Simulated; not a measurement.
Br, solid Br2 (Cmce): geometry optimisation

Theory: DFT, LDA (PW92), plane waves (420 eV) with PAW, scalar-relativistic. The PAW files were generated under PBE, with cores re-solved for the functional.

k-point mesh 5×5×2, Fermi-Dirac smearing 0.05 eV, no spin polarisation. Cell and atoms relax.

Starting structure:

```yaml
crystal:
  lattice:
    - [3.2836, -2.2339, 0.0]
    - [3.2836, 2.2339, 0.0]
    - [0.0, 0.0, 8.6938]
  atoms:
    - { symbol: Br, position: [0.861, 0.139, 0.1114] }
    - { symbol: Br, position: [0.639, 0.361, 0.6114] }
    - { symbol: Br, position: [0.139, 0.861, 0.8886] }
    - { symbol: Br, position: [0.361, 0.639, 0.3886] }
hamiltonian:
  xc: lda
  pseudopotentials:
    kind: paw
    paw:
      Br: "pseudopotentials/Br.paw"
basis:
  ecutwfc: 420
  fft_grid_basis: typed
kpoints:
  mp_grid: { grid: [5, 5, 2], shift: [0, 0, 0] }
magnetization:
  spin_polarized: false
scf:
  occupations: { method: fermi_dirac, width: 0.05 }
relax:
  max_steps: 60
  f_tol: 0.01
  cell: {}
```

Question: The pressure at the start is -1.2 GPa. By how much does the volume change?

Answer: From 31.89 to 27.52 Å³ per atom, -13.7 %. The final cell has a = 6.656 Å, b = 3.903 Å, c = 8.473 Å.

Question: How much energy does the relaxation gain?

Answer: 74.7 meV per atom.

Run time: a run of the calculation behind this (4 atoms in its input) needed 10 s of wall time on 4 threads (processor not recorded). The program was a development build.
